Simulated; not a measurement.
Structure: SrZrO3 (I4/mcm) from a database of computed structures, at its r2SCAN minimum. Sr has 8 O at 2.61–2.89 Å; Zr has 6 O at 2.09 Å; O has 2 Zr at 2.09 Å and 2 Sr at 2.61 Å; O has 2 Zr at 2.09 Å and 4 Sr at 2.89 Å.

Space group I4/mcm (No. 140). a = 5.772 Å, b = 5.772 Å, c = 8.356 Å, α = 90.00°, β = 90.00°, γ = 90.00°
```
atom  site  symmetry       x       y       z
  Sr    4b      -42m  0.0000  0.5000  0.2500
  Zr    4c     4/m..  0.0000  0.0000  0.0000
   O    8h      m.2m  0.6922  0.1922  0.0000
   O    4a       422  0.0000  0.0000  0.2500
```

The questions ask for values computed with an electronic-structure code on this geometry. Non-magnetic throughout; all numbers are computed.

Given (6×6×6 mesh): The r2SCAN gap is indirect, 4.23 eV (X to Γ), below the direct gap of 4.30 eV at Γ–X (0.20 of the way from Γ).

Question: What does PBE+SOC give for the gap (6×6×6 mesh)?

Answer: The PBE+SOC gap is indirect, 3.69 eV (Γ–X (0.85 of the way from Γ) to Γ), below the direct gap of 3.75 eV at Γ. The gap differs by -0.54 eV from r2SCAN's.

Question: Estimate the gap with HSE06 on 4×4×4.

Answer: With HSE06 the valence top lies at X and the conduction bottom at Γ, 5.22 eV higher; the smallest vertical gap, at Γ, is 5.30 eV. The gap differs by +0.99 eV from r2SCAN's.

Question: Roughly how does the cost of the PBE+SOC run (6×6×6) compare with r2SCAN's (6×6×6)?

Answer: About 3 times as much (60 core-seconds against 19 core-seconds, on 4 threads of Intel(R) Xeon(R) 6975P-C (Granite Rapids) (shared host)).

Only the levels marked +SOC include spin-orbit coupling.

The meshes of the hybrids are coarse, so their gaps aren't converged to the digits shown.

PBE's own run along the path (3.72 eV) came before the search for the edges and missed one, so it isn't listed. Run but not listed, since they were read on a mesh alone, on too coarse a mesh, or into states of the vacuum: PBE0.
